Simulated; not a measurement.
Space group I4/mmm (No. 139). a = 3.623 Å, b = 3.623 Å, c = 6.152 Å, α = 90.00°, β = 90.00°, γ = 90.00°
```json
{"atom": "Y", "site": "2a", "symmetry": "4/mmm", "x": "0.0000", "y": "0.0000", "z": "0.0000"}
{"atom": "C", "site": "4e", "symmetry": "4mm", "x": "0.0000", "y": "0.0000", "z": "0.3944"}
```

Equation of state of this YC₂ structure (not necessarily the ground state), with shape and atoms relaxed at each volume where symmetry leaves them free. It has no gap at any of these volumes. All numbers below come from an electronic-structure code, DFT PBEsol, scalar-relativistic, plane waves, PAW.

Settings: cutoff 420 eV, Γ-centred mesh 16×16×16 on the computed 3-atom cell, Gaussian smearing of 0.10 eV; no spin polarisation.

```csv
V (Å³/atom),E − E(largest V) (meV/atom),P (GPa)
12.650,3.82,8.40
13.054,-11.44,3.86
13.458,-16.14,0.00
13.862,-11.87,-3.28
14.265,0.00,-6.04
```

Task: Fit a third-order Birch–Murnaghan equation to E(V).

Result: V0 = 13.46 Å³/atom, B0 = 118 GPa, B0' = 4.5.

Wall time of the runs with 3 atoms in the input, where recorded: PBEsol fixed-volume relaxation (7 runs), 38 to 43 s each; PBEsol cell relaxation, 78 s. They ran on one thread of Arm Neoverse V2. This isn't a like-for-like benchmark. The hosts were shared, so the times are rough. The program was a development build.
